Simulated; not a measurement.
**Run, AlTlF4**

The input, for the program (plane waves, PAW):

```yaml
crystal:
  lattice:
    - [3.685376, 0.0, 0.0]
    - [0.0, 3.685376, 0.0]
    - [0.0, 0.0, 6.484738]
  atoms:
    - { symbol: Tl, position: [0.5, 0.5, 0.5] }
    - { symbol: Al, position: [0.0, 0.0, 0.0] }
    - { symbol: F, position: [0.5, 0.0, 0.0] }
    - { symbol: F, position: [0.0, 0.5, 0.0] }
    - { symbol: F, position: [0.0, 0.0, 0.2728] }
    - { symbol: F, position: [0.0, 0.0, 0.7272] }
  symmetry: { tolerance: 0.0003 }
kpoints:
  mp_grid: { grid: [7, 7, 4], shift: [0, 0, 0] }
  band_path:
    path:
      - [0.0, 0.0, 0.0]
      - [0.0, 0.5, 0.0]
      - [0.5, 0.5, 0.0]
      - [0.0, 0.0, 0.0]
      - [0.0, 0.0, 0.5]
      - [0.0, 0.5, 0.5]
      - [0.5, 0.5, 0.5]
      - [0.0, 0.0, 0.5]
      - [0.0, 0.5, 0.0]
      - [0.0, 0.5, 0.5]
      - [0.5, 0.5, 0.0]
    npoints: 6
magnetization:
  spin_polarized: false
scf:
  occupations: { method: methfessel_paxton, width: 0.1004 }
  lower_state_search: "off"
  max_iter: 200
hamiltonian:
  pseudopotentials: { kind: paw }
  xc: pbe
basis:
  ecutwfc: 420
  fft_grid_basis: typed
output:
  forces: true
  stress: true
  eigenvalues: true
  bader: true
  populations: true
  elf: true
  write_potential: true
  volumetric_format: npy
  dos:
    e_range: [-12, 8]
    de: 0.05
    projected: { site_lists: { Al: [Al], F: [F], Tl: [Tl] } }
checkpoint:
  read: saved_state
```

The saved state is an earlier solution for the same cell, perhaps on another mesh. 

Output (shortened):

```
SCF iter   1: F=—  Δρ=5.36e-4  dr2=1.63e-4
SCF iter   2: F=—  S|Δr|=    0.00e0  Δρ=2.59e-4  dr2=2.25e-5
SCF iter   3: F=—  S|Δr|=    0.00e0  Δρ=1.26e-4  dr2=8.77e-6
SCF iter   4: F=—  S|Δr|=    0.00e0  Δρ=2.72e-5  dr2=3.46e-7
SCF iter   5: F=-15221.8562 eV  S|Δr|=    0.00e0  Δρ=1.20e-5  dr2=5.86e-8
Free energy (F): -15221.8562 eV
Harris-Foulkes:  -15221.8562 eV  (|F-HF|=1.63e-7)
Internal energy: -15221.8562 eV  (E = F + TS)
E sigma→0 (E₀):  -15221.8562 eV
Fermi energy:    5.3320 eV
--- Per-component energies (eV) ---
  E_band       = -184.9379
  E_kinetic    = 1188.0706
  E_local      = -3407.6970  (includes V_loc(G=0)·N_el)
  E_nonlocal   = 620.7478
  E_hartree    = 1267.1489
  E_xc         = -591.9125
  E_vxc        = -582.6438  (∫ρ·V_xc dr)
  E_paw        = -11432.0426  (= ΣΔE_a)
  E_vpaw       = -537.7264  (= ΣTr[D̂ρ^β])
  E_aug_tail   = 0.0084  (compensation charges beyond the density's cutoff)
  E_ewald      = -2866.1798
  E_smearing   = 0.0000  (= −TS)
--- Forces (eV/Å), atoms counted from 1 ---
  atom   1  Tl     0.0000     0.0000     0.0000
  atom   2  Al     0.0000     0.0000     0.0000
  atom   3  F      0.0000     0.0000     0.0000
  atom   4  F      0.0000     0.0000     0.0000
  atom   5  F      0.0000     0.0000     0.4647
  atom   6  F      0.0000     0.0000    -0.4647
--- Stress (GPa, compression-positive) ---
        1.2146       0.0000       0.0000
        0.0000       1.2146       0.0000
        0.0000       0.0000       2.5548
  P = ⅓ Tr σ = 1.6613 GPa (16.613 kbar)
--- Löwdin populations: 6 sites ---
  site symbol       q [e]
     0     Tl     12.3357
     1     Al      1.5456
     2      F      7.4749
     3      F      7.4749
     4      F      7.5074
     5      F      7.5074
  spilling = 0.0035 (of n_electrons = 44.0000)
--- Bader charges: 6 sites ---
  site symbol  charge [e]  shift [e]
     0     Tl      0.8821     0.0000
     1     Al      2.6139     0.0021
     2      F     -0.8888     0.0006
     3      F     -0.8888     0.0006
     4      F     -0.8592     0.0005
     5      F     -0.8592     0.0005
```

Origin: a database entry at a rescaled volume.

The run behind this (6 atoms in its input) took 54 s on one thread (processor not recorded). The program was a development build.
